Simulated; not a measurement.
# MnPt3: magnetic order and moments

One table from this session's results is given with a row withheld; the runs are named, their logs left out.

Computed with an electronic-structure code (DFT PBE, scalar-relativistic, plane waves, PAW, unless a step's input says otherwise).

1 further run of the same task is left out (set aside as unsound or not needed). Runs told in other sessions of the task aren't counted.

### The starting structure

The structure is cubic, space group Pm-3m (No. 221). Conventional cell: a = 3.897 Å, b = 3.897 Å, c = 3.897 Å, α = 90.00°, β = 90.00°, γ = 90.00°. Around Mn (site symmetry m-3m) lie 12 Pt at 2.76 Å. Pt (site symmetry 4/mmm) has 4 Mn at 2.76 Å and 8 Pt at 2.76 Å in its first shell of neighbours.

Structure file:

```xyz
4
Lattice="3.8970 0.0000 0.0000 0.0000 3.8970 0.0000 0.0000 0.0000 3.8970" Properties=species:S:1:pos:R:3 pbc="T T T"
Mn    0.0000    0.0000    0.0000
Pt    0.0000    1.9485    1.9485
Pt    1.9485    0.0000    1.9485
Pt    1.9485    1.9485    0.0000
```

Source of the structure: the Crystallography Open Database. It is taken as it stands there.

### The base input

The input, input.yaml:

```yaml
crystal:
  lattice:
    - [3.897, 0.0, 0.0]
    - [0.0, 3.897, 0.0]
    - [0.0, 0.0, 3.897]
  atoms:
    - { symbol: Mn, position: [0.0, 0.0, 0.0], spin: 4.13 }
    - { symbol: Pt, position: [0.0, 0.5, 0.5], spin: 0.14 }
    - { symbol: Pt, position: [0.5, 0.0, 0.5], spin: 0.14 }
    - { symbol: Pt, position: [0.5, 0.5, 0.0], spin: 0.14 }
basis:
  ecutwfc: 420
kpoints:
  mp_grid: { grid: [12, 12, 12] }
hamiltonian:
  xc: pbe
scf:
  occupations: { method: gaussian, width: 0.1 }
output:
  forces: true
  stress: true
  eigenvalues: true
  populations: true
magnetization:
  spin_polarized: true
```

Its results, from an earlier run: -10367.3125 eV/atom at zero smearing, pressure 5.26 GPa, largest force 0.000 eV/Å, no gap on the mesh, site moments Mn +3.76, Pt +0.15 (×3) μB, in 11 SCF cycles and 22 s.

The first run:

The input, input.yaml:

```yaml
crystal:
  lattice:
    - [3.897, 0.0, 0.0]
    - [0.0, 3.897, 0.0]
    - [0.0, 0.0, 3.897]
  atoms:
    - { symbol: Mn, position: [0.0, 0.0, 0.0] }
    - { symbol: Pt, position: [0.0, 0.5, 0.5] }
    - { symbol: Pt, position: [0.5, 0.0, 0.5] }
    - { symbol: Pt, position: [0.5, 0.5, 0.0] }
basis:
  ecutwfc: 420
kpoints:
  mp_grid: { grid: [12, 12, 12] }
hamiltonian:
  xc: pbe
scf:
  occupations: { method: gaussian, width: 0.1 }
  lower_state_search: "off"
output:
  forces: true
  stress: true
  eigenvalues: true
  write_density: true
  write_potential: true
  elf: true
  volumetric_format: npy
```

Launch:

```
$ dft run input.yaml --threads 1 --pin off --max-ram 2560MiB --backend cpu --events-out ev --progress --plain --runs-dir out
```

Steps of the session up to this table: Start: no spin polarisation; Start: ferromagnetic; Magnetic start: large parallel starting moments; Magnetic start: antiferromagnetic, doubled cell, propagation vector (0, 0, 1/2); Magnetic start: antiferromagnetic, doubled cell, propagation vector (0, 1/2, 1/2); Start: antiferromagnetic, doubled cell, propagation vector (1/2, 1/2, 1/2); Magnetic start: small parallel starting moments.

One of the session's tables, all rows but one given; the rest of the session is left out.

It belongs to the step «The magnetic starts in order of energy». 

| start | energy above the lowest (meV/atom) |
| --- | --- |
| ferromagnetic | 0.00 |
| large parallel starting moments | 0.00 |
| small parallel starting moments | 0.00 |
| antiferromagnetic, doubled cell, propagation vector (0, 1/2, 1/2) | 8.49 |
| antiferromagnetic, doubled cell, propagation vector (0, 0, 1/2) | ? |
| antiferromagnetic, doubled cell, propagation vector (1/2, 1/2, 1/2) | 51.3 |
| no spin | 371 |

Q: Estimate the row for antiferromagnetic, doubled cell, propagation vector (0, 0, 1/2) from the others.

As computed: energy above the lowest (meV/atom): 11.5. In the column «energy above the lowest (meV/atom)» it lies between antiferromagnetic, doubled cell, propagation vector (0, 1/2, 1/2) (8.49) and antiferromagnetic, doubled cell, propagation vector (1/2, 1/2, 1/2) (51.3).

To keep in mind: Only these starts were tried, so a lower state is not ruled out.

Timing: 8 of the runs behind this (PBE single point; inputs of 4 to 8 atoms) took 14 s to 3.3 min of wall time each (median 52 s), on one thread of Arm Neoverse V1. The hosts were shared with other jobs. The program was a development build.
